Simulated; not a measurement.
**Al3BC: a relaxation**

The task: find the equilibrium cell of Al3BC.

Computed with an electronic-structure code (DFT PBE, scalar-relativistic, plane waves, PAW, unless a step's input says otherwise).

### Step 1. The structure to begin with

The structure is hexagonal, space group P6_3/mmc (No. 194). The conventional cell has a = 3.481 Å, b = 3.481 Å, c = 11.468 Å, α = 90.00°, β = 90.00°, γ = 120.00°. Around Al (site symmetry 3m) lie 1 C at 2.00 Å and 3 B at 2.19 Å. Al (site symmetry -6m2) has 3 C at 2.01 Å in its first shell of neighbours. Around B (site symmetry -3m) lie 6 Al at 2.19 Å. C (site symmetry -6m2) has 5 Al at 2.00 to 2.01 Å in its first shell of neighbours.

As a file:

```
Al B C
1.0
     3.48118    0.00000    0.00000
    -1.74059    3.01479    0.00000
     0.00000    0.00000   11.46837
Al B C
6 2 2
Direct
  0.66667 0.33333 0.92424
  0.33333 0.66667 0.07576
  0.33333 0.66667 0.42424
  0.66667 0.33333 0.57576
  0.00000 0.00000 0.75000
  0.00000 0.00000 0.25000
  0.00000 0.00000 0.00000
  0.00000 0.00000 0.50000
  0.33333 0.66667 0.25000
  0.66667 0.33333 0.75000
```

Source of the structure: the Materials Project (structure only).

### Step 2. Quick check of gap, pressure and forces

input.yaml reads:

```yaml
crystal:
  lattice:
    - [3.4811766621, 0.0, 0.0]
    - [-1.7405883311, 3.0147874245, 0.0]
    - [0.0, 0.0, 11.46837206]
  atoms:
    - { symbol: Al, position: [0.66666667, 0.33333333, 0.92424496] }
    - { symbol: Al, position: [0.33333333, 0.66666667, 0.07575504] }
    - { symbol: Al, position: [0.33333333, 0.66666667, 0.42424496] }
    - { symbol: Al, position: [0.66666667, 0.33333333, 0.57575504] }
    - { symbol: Al, position: [0.0, 0.0, 0.75] }
    - { symbol: Al, position: [0.0, 0.0, 0.25] }
    - { symbol: B, position: [0.0, 0.0, 0.0] }
    - { symbol: B, position: [0.0, 0.0, 0.5] }
    - { symbol: C, position: [0.33333333, 0.66666667, 0.25] }
    - { symbol: C, position: [0.66666667, 0.33333333, 0.75] }
basis:
  ecutwfc: 420
kpoints:
  mp_grid: { grid: [6, 6, 2] }
hamiltonian:
  xc: pbe
scf:
  occupations: { method: gaussian, width: 0.1 }
output:
  forces: true
  stress: true
  eigenvalues: true
```

Started as:

```console
$ dft run input.yaml --threads 2 --pin off --max-ram 5120MiB --backend cpu --events-out ev --progress --plain --runs-dir out
```

The program printed, shortened:

```text
[...]
SCF converged after 6 iterations
Free energy (F): -4039.628995 eV
[...]
E sigma→0 (E₀):  -4039.628982 eV
Entropy (-TS):   -0.000026 eV (-0.003 meV/atom)
Fermi energy:    8.917492 eV
[...]
--- Forces (eV/Å), atoms counted from 1 ---
  atom   1  Al    -0.00000000    -0.00000000     0.05316477
  atom   2  Al    -0.00000000     0.00000000    -0.05316477
  atom   3  Al     0.00000000     0.00000000     0.05316477
  atom   4  Al    -0.00000000     0.00000000    -0.05316477
  atom   5  Al     0.00000000     0.00000000     0.00000000
  atom   6  Al    -0.00000000    -0.00000000     0.00000000
  atom   7  B     -0.00000000     0.00000000     0.00000000
  atom   8  B      0.00000000     0.00000000     0.00000000
[...]
--- Stress (GPa, compression-positive) ---
        2.709583       0.000000       0.000000
        0.000000       2.709583       0.000000
        0.000000       0.000000       3.189414
  P = ⅓ Tr σ = 2.8695 GPa (28.695 kbar)
--- Band table (eV; the first three rows and the last of 14) ---
  k-point 0: bands = ["-5.0177", "-4.6516", "-2.9360", "-1.6597", "0.8411", "3.7565", "4.7211", "6.4593", "6.4593", "6.5045", "6.5045", "8.0833", "8.5654", "8.5654", "8.6966", "8.6966", "10.3503", "12.2363", "12.6345", "12.6345", "12.8034", "12.8853", "12.8853", "14.1463", "14.6198"]
[...]
```

Run time: 4.8 s. Hardware: 2 threads of Intel Xeon at 2.80GHz (Skylake/Cascade Lake), shared host; peak memory 0.44 GiB.

From the probe: pressure 2.9 GPa, largest force 0.05 eV/Å, gap on this mesh 0.45 eV. The gap decides the next run's mesh: 12×12×4 points and a smearing of 0.02 eV.

[end of part 1 of 3]
